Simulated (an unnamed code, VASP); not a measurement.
**TiSi in VASP and in the unnamed code**

INCAR

```
SYSTEM = TiSi
PREC = Accurate
ENCUT = 520
EDIFF = 1E-7
ISMEAR = -1
SIGMA = 0.05
LREAL = .FALSE.
LASPH = .TRUE.
NELM = 80
ALGO = Normal
ISIF = 2
LWAVE = .FALSE.
LCHARG = .FALSE.
LMAXMIX = 4
METAGGA = R2SCAN
LMIXTAU = .TRUE.
NBANDS = 15
```

The input KPOINTS:

```
Automatic mesh
0
G
  7 10 10
  0 0 0
```

File POSCAR:

```
TiSi
1.0
    3.7989490000      0.0000000000      0.0000000000
    0.0000000000      1.8066970000      2.1394810000
    0.0000000000     -1.8066970000      2.1394810000
Ti Si
1 1
Direct
    0.0000000000      0.0448360000      0.0448360000
    0.5000000000      0.5566640000      0.5566640000
```

File KPOINTS_OPT:

```
path GXSRAZGYX1A1TY,ZT
20
line-mode
reciprocal
 0.0000000000  0.0000000000  0.0000000000  G
 0.0000000000  0.4282763720 -0.4282763720  X

 0.0000000000  0.4282763720 -0.4282763720  X
 0.0000000000  0.0000000000 -0.5000000000  S

 0.0000000000  0.0000000000 -0.5000000000  S
-0.5000000000  0.0000000000 -0.5000000000  R

-0.5000000000  0.0000000000 -0.5000000000  R
-0.5000000000  0.4282763720 -0.4282763720  A

-0.5000000000  0.4282763720 -0.4282763720  A
-0.5000000000  0.0000000000  0.0000000000  Z

-0.5000000000  0.0000000000  0.0000000000  Z
 0.0000000000  0.0000000000  0.0000000000  G

 0.0000000000  0.0000000000  0.0000000000  G
 0.0000000000 -0.5000000000 -0.5000000000  Y

 0.0000000000 -0.5000000000 -0.5000000000  Y
 0.0000000000 -0.4282763720 -0.5717236280  X1

 0.0000000000 -0.4282763720 -0.5717236280  X1
-0.5000000000 -0.4282763720 -0.5717236280  A1

-0.5000000000 -0.4282763720 -0.5717236280  A1
-0.5000000000 -0.5000000000 -0.5000000000  T

-0.5000000000 -0.5000000000 -0.5000000000  T
 0.0000000000 -0.5000000000 -0.5000000000  Y

-0.5000000000  0.0000000000  0.0000000000  Z
-0.5000000000 -0.5000000000 -0.5000000000  T
```

File input.yaml:

```yaml
crystal:
  lattice:
    - [3.798949, 0.0, 0.0]
    - [0.0, 1.806697, 2.139481]
    - [0.0, -1.806697, 2.139481]
  atoms:
    - { symbol: Ti, position: [0.0, 0.044836, 0.044836] }
    - { symbol: Si, position: [0.5, 0.556664, 0.556664] }
hamiltonian:
  xc: r2scan
  pseudopotentials: { kind: paw }
kpoints:
  mp_grid: { grid: [7, 10, 10] }
  band_path:
    path:
      - [[0.0, 0.0, 0.0], [0.0, 0.428276372, -0.428276372], [0.0, 0.0, -0.5], [-0.5, 0.0, -0.5], [-0.5, 0.428276372, -0.428276372], [-0.5, 0.0, 0.0], [0.0, 0.0, 0.0], [0.0, -0.5, -0.5], [0.0, -0.428276372, -0.571723628], [-0.5, -0.428276372, -0.571723628], [-0.5, -0.5, -0.5], [0.0, -0.5, -0.5]]
      - [[-0.5, 0.0, 0.0], [-0.5, -0.5, -0.5]]
    npoints: 14
scf:
  occupations: { method: fermi_dirac, width: 0.05 }
  n_extra_bands: 6
output:
  forces: true
  stress: true
  eigenvalues: true
  fatbands: false
```

The cell comes from a database or a generator and needn't be the stable form of this composition.

Alike in both runs: task band structure; functional r2SCAN; k mesh 7 × 10 × 10; occupations fermi-dirac, width 0.05 eV; no spin polarisation.

|  | VASP | unnamed code |
| --- | --- | --- |
| version | VASP 6.6.1 | unnamed code |
| potentials or method | VASP PAW PBE potentials, release 64 (Ti_sv, Si) | unnamed-code PAW |
| plane-wave cutoff (eV) | 520 | 500 |
| valence electrons in the cell | 16 | 16 |

The unnamed code gave:

```
gap on the k mesh at the Fermi level (eV)       : none
pressure (GPa)                                  : -2.0
largest component of the traceless stress (GPa) : 1.06
rms of the force components (eV/Å)              : 0.027
```

Task: What did VASP give for the same quantities?

Result: gap on the k mesh at the Fermi level (eV): none; pressure (GPa): -1.6; largest component of the traceless stress (GPa): 0.98; rms of the force components (eV/Å): 0.028.

Atom by atom the forces differ by 0.001 eV/Å (rms over components). A gap of «none» marks a metal or a gap that the smearing closes. The functional is the same, so the differences come from potentials, cutoffs and numerics.

Caveats: the PAW data sets were made with another functional, which shifts forces and pressure a little (VASP); the PAW data sets come from PBE, with cores solved anew for the run's functional, which leaves a small shift of forces and pressure (unnamed code).

Cost of the runs:

- unnamed code: 14 s of wall time on 2 threads of an Arm Neoverse V1, started by `dft run input.yaml --threads 2 --pin off --max-ram 5632MiB --backend cpu --events-out ev --progress --plain --runs-dir out`.

Each run was timed once on a shared host, so it is rough. A time includes anything else that the run computed. The unnamed code was a development build.
